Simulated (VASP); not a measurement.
A run of VASP 6.6.1:

The input INCAR:

```
  PREC = Accurate
  ENCUT = 600
  EDIFF = 1E-6
  ISMEAR = 0
  SIGMA = 0.03
  LREAL = F
  LASPH = T
  NELM = 80
  ALGO = Normal
  ISIF = 3
  LWAVE = F
  LCHARG = F
  METAGGA = R2SCAN
  LMIXTAU = T
  IBRION = 2
  NSW = 90
  EDIFFG = -0.01
```

KPOINTS

```
regular mesh
0
Gamma
  9 9 5
```

Contents of POSCAR:

```
InAs
1.0
    4.3113997005      0.0000000000      0.0000000000
   -2.1556998503      3.7337816665      0.0000000000
    0.0000000000      0.0000000000      7.0887855800
In As
2 2
Direct
    0.6666666700      0.3333333300      0.5005881400
    0.3333333300      0.6666666700      0.0005881400
    0.6666666700      0.3333333300      0.8749118600
    0.3333333300      0.6666666700      0.3749118600
```

Potentials or basis: VASP PAW PBE potentials, release 64 (In_d, As).

The run is started by

```bash
$ cat potpaw_PBE.64/In_d/POTCAR potpaw_PBE.64/As/POTCAR > POTCAR
$ mpirun -np 1 vasp_std > vasp.out
```

Hardware: 1 thread of Intel(R) Xeon(R) 6975P-C (Granite Rapids), on a shared host.

Question: Estimate the wall time of this run.

Answer: Wall time 4.8 min on 1 thread of Intel(R) Xeon(R) 6975P-C (Granite Rapids), with other jobs on the host, peak memory 0.35 GiB. Counts: scf iterations 28, k points 36, ion steps 2.
